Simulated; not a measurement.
# Structure search: one Te3Pt2 candidate

All numbers below come from an electronic-structure code, DFT PBE, scalar-relativistic, plane waves, PAW. Cutoff 420 eV, Gaussian smearing, Γ-centred meshes. Cell and atoms relax first on a coarse mesh and then on a finer one. In between, the cell is made exact in the group found at 0.06 Å. In metals the finer mesh still leaves noise of several meV/atom or more. The steps can't lower the symmetry of their start. No spin polarisation.

A trial structure of Te3Pt2 was built thus: random cell by space group and Wyckoff sites (R3, No. 146). Lengths were set from tabulated atomic sizes, so they are only a guess.

Space group R3:H (No. 146). a = 6.388 Å, b = 6.388 Å, c = 12.992 Å, α = 90.00°, β = 90.00°, γ = 120.00°
| atom | site | symmetry | x | y | z |
| --- | --- | --- | --- | --- | --- |
| Te | 9b | 1 | 0.4174 | 0.9912 | 0.2221 |
| Pt | 3a | 3. | 0.3333 | 0.6667 | 0.3792 |
| Pt | 3a | 3. | 0.3333 | 0.6667 | 0.7911 |

Formation energies are uncorrected and refer to the elements' standard structures at the same level.

Q: Which structure results?

A: The symmetry goes from R3 (No. 146) to R32 (No. 155). The volume per atom shrinks by 14.3 %, from 30.6 to 26.2 Å³. The shortest distance goes from 2.76 Å (Te–Pt) to 2.74 Å (Te–Pt). The energy falls by about 0.56 eV/atom (the start's value is from the coarse mesh). The end is written in a standard setting, so origin, axes and order of atoms can differ from the start's. Conventional cell: a = 6.763 Å, c = 9.931 Å. Te has 4 Pt at 2.74–2.82 Å; Pt has 6 Te at 2.74–2.82 Å.

```
CELL_PARAMETERS angstrom
3.38167 1.95241 3.31032
-3.38167 1.95241 3.31032
0.00000 -3.90481 3.31032
ATOMIC_POSITIONS crystal
Te 0.20234 0.50000 0.79766
Te 0.79766 0.20234 0.50000
Te 0.50000 0.79766 0.20234
Pt 0.30181 0.30181 0.30181
Pt 0.69819 0.69819 0.69819
```

Q: How does it come out in energy, and is it a metal?

A:

* Energy over the elements: −0.10 eV/atom
* Gap on the 6×6×6 mesh of the 5-atom cell: 0 eV (a metal)

The last run used Gaussian smearing of 0.10 eV. Spin–orbit coupling, which can matter for Pt and Te, is left out. The reference form of Te is held partly by dispersion forces, which this level lacks. A structure relaxed within its symmetry needn't be a true minimum. In all, the 3 runs took 6.9 min on 1 thread of Intel(R) Xeon(R) Processor @ 2.50GHz (Skylake/Cascade Lake) (shared host). Another cell of Te3Pt2 relaxed alike, in R-3m (a cell as deposited in COD), lies 273 meV/atom lower, so this cell isn't the stable form at this level.
